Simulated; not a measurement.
Field gradients of BaZnCO3F2 from run to run

Cell of run 1: a computed structure from the Materials Project (it need not be an observed phase), atoms as given.

```cif
data_BaZnCO3F2
_symmetry_space_group_name_H-M 'P6_3/m'
_symmetry_Int_Tables_number 176
_cell_length_a 4.9202
_cell_length_b 4.9202
_cell_length_c 10.1336
_cell_angle_alpha 90.000
_cell_angle_beta 90.000
_cell_angle_gamma 120.000
loop_
_atom_site_label
_atom_site_type_symbol
_atom_site_symmetry_multiplicity
_atom_site_Wyckoff_symbol
_atom_site_fract_x
_atom_site_fract_y
_atom_site_fract_z
Ba Ba 2 b 0.0000 0.0000 0.0000
Zn Zn 2 c 0.3333 0.6667 0.2500
C C 2 d 0.6667 0.3333 0.2500
O O 6 h 0.6207 0.7238 0.7500
F F 4 f 0.6667 0.3333 0.9521
```

One atom of each set is listed.

Relaxed positions (PBE, cell held):

Ba (0.0000, 0.0000, 0.0000)
Zn (0.3333, 0.6667, 0.2500)
C (0.6667, 0.3333, 0.2500)
O (0.6198, 0.7231, 0.7500)
F (0.6667, 0.3333, 0.9517)

All runs are DFT with the program (plane waves and PAW, scalar-relativistic unless spin–orbit coupling is named, Γ-centred meshes, Fermi–Dirac smearing where given) in this cell.

Run 1: PBE, gradients read without the response of the cores, atoms as given; 420 eV, 5×5×3 k-points, smearing 0.02 eV.
Run 2: PBE, gradients read without the response of the cores, atoms relaxed; 420 eV, 5×5×3 k-points, smearing 0.02 eV.
Run 3: r2SCAN, gradients read without the response of the cores, at the relaxed atoms; 500 eV, 5×5×3 k-points, smearing 0.02 eV.

```tsv
run	Ba V_zz (η)	Zn V_zz (η)	C V_zz (η)	O V_zz (η)	F V_zz (η)
1	4.48 (0.00)	-1.63 (0.00)	2.48 (0.00)	11.90 (0.53)	4.93 (0.00)
2	?	?	?	?	?
3	4.52 (0.00)	-1.65 (0.00)	3.04 (0.00)	12.31 (0.56)	4.80 (0.00)
```

V_zz in 10²¹ V/m².

Task: Estimate the row of run 2.

Result: Ba: 4.48 (0.00); Zn: -1.73 (0.00); C: 2.48 (0.00); O: 11.83 (0.54); F: 4.92 (0.00). It lies nearest to run 1, from whose tensors on these sites it differs by 0.10 at most (largest principal value of the difference, on O). Taken one at a time, the functional (r2SCAN with its higher cutoff) moves the tensors on these sites by up to 0.56 (largest principal value of the change, on C), the positions of the atoms (as given or relaxed) by 0.10 (O).

Without spin–orbit coupling (the program notes it for Ba) the gradients can shift by some per cent, and by up to a factor of two, as the program warns. In run 3 the atoms aren't at the calculated equilibrium (largest force 0.45 eV/Å).

Cost: 3 timed runs behind this (inputs of 16 atoms) needed 7.1 to 16 s of wall time each, on one thread of Intel Xeon 6975P-C (Granite Rapids). Launch command: `dft run input.yaml --threads 1 --pin off --max-ram 3072MiB --backend cpu --events-out ev --progress --plain --runs-dir out`. The hosts were shared with other jobs. The program was a development build.
